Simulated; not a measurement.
**Two inputs for RbMgCO3F**

This input was run with an electronic-structure code:

```yaml
crystal:
  lattice:
    - [9.016, 0.0, 0.0]
    - [-4.508, 7.8080850405, 0.0]
    - [0.0, 0.0, 3.9403]
  atoms:
    - { symbol: Rb, position: [0.0, 0.382538, 0.0] }
    - { symbol: Rb, position: [0.382538, 0.0, 0.0] }
    - { symbol: Rb, position: [0.617462, 0.617462, 0.0] }
    - { symbol: Mg, position: [0.0, 0.71876, 0.5] }
    - { symbol: Mg, position: [0.71876, 0.0, 0.5] }
    - { symbol: Mg, position: [0.28124, 0.28124, 0.5] }
    - { symbol: C, position: [0.3333333333, 0.6666666667, 0.5] }
    - { symbol: C, position: [0.6666666667, 0.3333333333, 0.5] }
    - { symbol: C, position: [0.0, 0.0, 0.5] }
    - { symbol: O, position: [0.20125, 0.68329, 0.5] }
    - { symbol: O, position: [0.48204, 0.79875, 0.5] }
    - { symbol: O, position: [0.31671, 0.51796, 0.5] }
    - { symbol: O, position: [0.68329, 0.20125, 0.5] }
    - { symbol: O, position: [0.79875, 0.48204, 0.5] }
    - { symbol: O, position: [0.51796, 0.31671, 0.5] }
    - { symbol: O, position: [0.0, 0.14244, 0.5] }
    - { symbol: O, position: [0.14244, 0.0, 0.5] }
    - { symbol: O, position: [0.85756, 0.85756, 0.5] }
    - { symbol: F, position: [0.2788, 0.2788, 0.0] }
    - { symbol: F, position: [0.0, 0.7212, 0.0] }
    - { symbol: F, position: [0.7212, 0.0, 0.0] }
kpoints:
  mp_grid: { grid: [3, 3, 6] }
scf:
  occupations: { method: fermi_dirac, width: 0.02 }
  max_iter: 100
hamiltonian:
  xc: pbe
  pseudopotentials: { kind: paw }
output:
  forces: true
  stress: true
  populations: true
  efg:
    quadrupole_moments_barn: { Rb: 0.1335, Mg: 0.1994, O: -0.02558 }
    contact_densities: true
total_charge: 6
```

```sh
dft run input.yaml --threads 1 --pin off --max-ram 2560MiB --backend cpu --events-out ev --progress --plain --runs-dir out
```

It converged. Of its output the block on the nuclei alone is shown, without the SCF iterations, energies, forces and stress (one atom of each set):

```
--- PAW observables at the nuclei: V_zz in 10²¹ V/m², potentials from the cell's mean, atoms counted from 1 ---
  atom   1  Rb V_zz =    -2.357174   η = 0.7995   by run symmetry: allowed   C_q = -7.6090 MHz
            electrostatic potential = -5306.810015 V   contact ρ = 361966.350147 e/Å³
  atom   4  Mg V_zz =    -1.792357   η = 0.0816   by run symmetry: allowed   C_q = -8.6418 MHz
            electrostatic potential = -1100.964671 V   contact ρ = 7794.645093 e/Å³
  atom   7  C  V_zz =    +2.000955   η = 0.0000   by run symmetry: allowed
            electrostatic potential = -407.063655 V   contact ρ = 866.671363 e/Å³
  atom   9  C  V_zz =    +2.318165   η = 0.0000   by run symmetry: allowed
            electrostatic potential = -407.562325 V   contact ρ = 867.093301 e/Å³
  atom  10  O  V_zz =   -11.479109   η = 0.3991   by run symmetry: allowed   C_q = +7.1001 MHz
            electrostatic potential = -617.056140 V   contact ρ = 2159.550166 e/Å³
  atom  16  O  V_zz =    +3.874624   η = 0.3068   by run symmetry: allowed   C_q = -2.3965 MHz
            electrostatic potential = -617.542297 V   contact ρ = 2160.062359 e/Å³
  atom  19  F  V_zz =    +3.816122   η = 0.3722   by run symmetry: allowed
            electrostatic potential = -736.083855 V   contact ρ = 3128.768054 e/Å³
```

Question: Can these gradients be trusted, and how do they compare with a run on standard settings?

Answer: No. Against the standard input the change is `total_charge`: not typed → 6; `scf.max_iter`: not typed → 100. A site carries the number of its first atom; V_zz in 10²¹ V/m².

```csv
site,V_zz standard,η standard,V_zz here,η here
Rb,-2.71,0.01,-2.36,0.80
Mg,-1.05,0.28,-1.79,0.08
C7,2.19,0.00,2.00,0.00
C9,2.28,0.00,2.32,0.00
O10,12.29,0.91,-11.48,0.40
O16,11.12,0.51,3.87,0.31
F,5.37,0.08,3.82,0.37
```

The largest change of V_zz along a kept axis is on O16, from 11.12 to 3.87. The whole tensor moves most on O10, by 19.75 along its most changed direction. In per cent, |V_zz| changes by -13 on Rb, -9 to +2 on C, -65 on O (all sites that start above 2, bar those whose gradient vanishes or changes sign or whose main axis turns by over 40°). Where |V_zz| stays above 0.1 and the axes keep their order, η moves most on Rb, from 0.01 to 0.80. On O16 V_xx and V_yy change places (or their axes turn by over 50°), so the two values of η hide a larger change. On O10, F the largest principal value lies along another axis in the second run, so the two V_zz can't be compared directly. The changed cell holds a charge of +6 on a uniform background, so it isn't the neutral crystal. The gap no longer holds the Fermi energy in the changed run, so its gradients also hang on the k-mesh and the smearing. SCF iterations: 8 and 21. The changed input holds a charge that the system can't hold, so its numbers aren't properties of the crystal.

On the reference run: At this cell the principal stresses reach 6 GPa in size with PBE, which can matter for small gradients. The largest force is 1.1 eV/Å, so the atoms aren't at the calculated equilibrium and relaxing them would move these values. Without spin–orbit coupling (the program notes it for Rb) the gradients can shift by some per cent, and by up to a factor of two, as the program warns.

Timing: of two timed runs behind this (inputs of 21 atoms), the shorter needed 53 s of wall time and the longer 69 s, on one thread of AMD EPYC 7R43 (Zen 3). The hosts were shared, and the program was a development build.
